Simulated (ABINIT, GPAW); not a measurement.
This is a calculation of CrN for ABINIT 10.8.3 (patched build). The cell comes from a database or a generator and needn't be the stable form of this composition.

run.abi

```
# Pseudopotentials
pp_dirpath "./"
pseudos "Cr.upf, N.upf"

# Structure
acell 3*1.0
rprim
     0.0000000000     4.1571295488     4.1571295488
     4.1571295488     0.0000000000     4.1571295488
     4.1571295488     4.1571295488     0.0000000000
ntypat 2
znucl 24 7
natom 2
typat 1 2
xred
     0.7500000000     0.7500000000     0.7500000000
     0.0000000000     0.0000000000     0.0000000000

# Plane-wave basis
ecut 1278.935154 eV

# k points
kptopt 1
ngkpt 10 10 10
nshiftk 1
shiftk 0.0 0.0 0.0

# Exchange and correlation
ixc -116133

# Bands and occupations
nband 15
occopt 3
tsmear 0.05 eV

# Spin
nsppol 2
spinat
     0.0000000000     0.0000000000     3.0000000000
     0.0000000000     0.0000000000     0.0000000000

# SCF cycle
nstep 100
tolvrs 1.0e-10

# Output
iomode 3
prtwf 0
prtden 0
prteig 0
prtebands 0
enunit 2
```

Potentials or basis: PseudoDojo NC SR PBEsol v0.4.1 standard.

Command:

```bash
$ abinit run.abi > log 2>&1
```

**Question.** What does the same run look like in GPAW 26.7.0 (ASE script)? Potentials or basis there: PAW data sets generated for this functional, cutoff 800 eV.

**Answer.** As run (cutoffs and basis follow the program's own potentials, and thresholds, step limits or extra output files can differ):

run.py

```python
from ase import Atoms
from ase.dft.bandgap import bandgap
from ase.io import write
from ase.units import Bohr, GPa
from gpaw import GPAW, PW, setup_paths
from gpaw.elf import elf_from_dft_calculation

setup_paths.insert(0, '.')

atoms = Atoms(['Cr', 'N'],
              cell=[[0.0, 2.19985822, 2.19985822],
                    [2.19985822, 0.0, 2.19985822],
                    [2.19985822, 2.19985822, 0.0]],
              scaled_positions=[[0.75, 0.75, 0.75],
                                [0.0, 0.0, 0.0]],
              pbc=True)
atoms.set_initial_magnetic_moments([3.0, 0.0])

calc = GPAW(mode=PW(800),
            xc='PBEsol',
            kpts={'size': (10, 10, 10), 'gamma': True},
            occupations={'name': 'fermi-dirac', 'width': 0.05},
            nbands=15,
            convergence={'density': 1e-05, 'energy': 1e-05},
            maxiter=150,
            txt='gpaw.txt')
atoms.calc = calc
energy = atoms.get_potential_energy()
forces = atoms.get_forces()
stress = atoms.get_stress()
calc.write('gs.gpw')
write('result.traj', atoms)
print(f'Energy: {energy:.6f} eV')
print('Forces (eV/A):')
print(forces.round(4))
print('Stress (GPa):', (stress / GPa).round(3))
print('Moments:', calc.get_magnetic_moments().round(3))
print('Fermi level:', round(calc.get_fermi_level(), 4), 'eV')
print(f'Gap: {bandgap(calc)[0]:.4f} eV, direct: {bandgap(calc, direct=True)[0]:.4f} eV')

# fields on the real-space grid
write('density.cube', atoms, data=calc.get_pseudo_density() * Bohr**3)
write('potential.cube', atoms, data=calc.get_electrostatic_potential())
write('spin.cube', atoms, data=(calc.get_pseudo_density(spin=0) - calc.get_pseudo_density(spin=1)) * Bohr**3)
write('elf.cube', atoms, data=elf_from_dft_calculation(calc).data)
```

Potentials or basis: PAW data sets generated in the run's folder for this functional, pw.

Run with:

```sh
$ gpaw-setup -f PBEsol Cr N
$ OMP_NUM_THREADS=1 python run.py
```

Both were run:

|  | ABINIT | GPAW |
| --- | --- | --- |
| Pressure | -8.3 GPa | -5.5 GPa |
| Net moment | 1.95 μB per cell | 1.89 μB per cell |

The potentials hold 19 and 11 valence electrons a cell.

The magnetic state is the one that the start led to; the real crystal's order can differ.

Pressure is positive in compression.

Wall-clock times with 2 atoms in the input: PBEsol single point in GPAW, 53 s on one thread of Arm Neoverse V1. The hosts were shared with other jobs.
